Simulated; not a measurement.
**CaF₂, one cell by several methods**

```
Ca F
1.0
     0.00000    2.78587    2.73125
     2.78587    0.00000    2.73125
     2.78587    2.78587    0.00000
Ca F
1 2
Cartesian
  0.0000 0.0000 0.0000
  1.3929 1.3929 1.3656
  4.1788 4.1788 4.0969
```

Atoms are numbered in the order listed.

The cell is COD entry 5000222, as deposited and not checked against the literature; nothing was relaxed. The listed cell was then made from it by scaling, straining or moving an atom.

All numbers are computed: DFT, PBEsol, PAW with the program's default frozen-core files, scalar-relativistic; DFT, PBEsol, all-electron PAW with datasets made for the crystal, scalar-relativistic; DFT, PBEsol, all-electron LAPW, scalar-relativistic.

For PAW: a Γ-centred 8×8×8 k mesh, Fermi–Dirac smearing of 0.02 eV, cutoff 420 eV, no spin polarisation; the PAW files were made with PBE, and the program remakes their frozen cores for this functional. The crystal-made all-electron datasets (AE datasets) take a cutoff of 300 eV at this cell. LAPW targets a basis error of 1 meV/atom. The runs share mesh, smearing and spin set-up. Plane-wave (PAW) pressures include the program's estimate of the Pulay term.

Stress and pressure are positive in compression.

The change that made this cell: equal xx and yy strain of +2 %.

```tsv
quantity	PAW	AE datasets	LAPW
pressure (GPa)	-4.70	-4.71	-4.71
stress xx (GPa)	-5.44	-5.44	-5.45
stress zz (GPa)	-3.23	-3.24	-3.24
band gap (eV)	6.809	6.800	6.801
field gradient Vzz at Ca1 (10²¹ V/m²)	0.27	0.27	–
field gradient Vzz at F2 (10²¹ V/m²)	-0.44	-0.43	–
```

PAW's pressure differs from the LAPW value by about 0.01 GPa or less. Datasets made for the crystal and LAPW share parts of one code, so their agreement isn't an independent check.

Time and hardware: 3 timed runs behind this (inputs of 3 atoms) took 3.1 to 16 s of wall time each, on one thread of Arm Neoverse V1. Launch command: `dft run input.yaml --threads 1 --pin off --max-ram 6144MiB --backend cpu --events-out ev --progress --plain --runs-dir out`. The hosts were shared, so the times are rough. The program was a development build.
